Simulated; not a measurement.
Wanted: the native input for a run.

| Quantity | Value |
| --- | --- |
| Task | single point |
| Functional | PBE |
| Potentials or basis | all-electron LAPW, scalar-relativistic |
| Cutoff | 163 eV (chosen from the basis error) |
| Basis error allowed | 0.001 eV/atom |
| k mesh | 8 × 8 × 6 |
| Occupations | gaussian, width 0.013 eV |
| Spin | no spin polarisation |

NaBi:

```xyz
2
Lattice="3.4052 0.0000 0.0000 0.0000 3.4052 0.0000 0.0000 0.0000 4.8671" Properties=species:S:1:pos:R:3 pbc="T T T"
Bi    0.0000    0.0000    0.0000
Na    1.7026    1.7026    2.4336
```

The cell is a database's computed one.

One way to write it, as run:

input.yaml

```yaml
crystal:
  lattice:
    - [3.40520362, 0.0, 0.0]
    - [0.0, 3.40520362, 0.0]
    - [0.0, 0.0, 4.86713862]
  atoms:
    - { symbol: Bi, position: [0.0, 0.0, 0.0] }
    - { symbol: Na, position: [0.5, 0.5, 0.5] }
kpoints:
  mp_grid: { grid: [8, 8, 6] }
scf:
  occupations: { method: gaussian, width: 0.013 }
hamiltonian:
  xc: pbe
  pseudopotentials: { kind: all_electron, lapw: { basis_error: 0.001 } }
output:
  forces: true
  stress: true
  eigenvalues: true
```

Potentials or basis: all-electron LAPW, scalar-relativistic.

Launch:

```bash
$ dft run input.yaml --threads 1 --pin off --max-ram 3072MiB --backend cpu --events-out ev --progress --plain --runs-dir out
```

Results of the run:

```
Pressure               : 0.9 GPa
Band gap on the k mesh : none (metal or under the smearing width)
```

Caveat: spin-orbit coupling is left out, which moves the levels of the heavy elements.

Run time: 32 s on 1 thread of Intel(R) Xeon(R) Processor @ 2.50GHz (Skylake/Cascade Lake), on a shared host, peak memory 0.38 GiB.
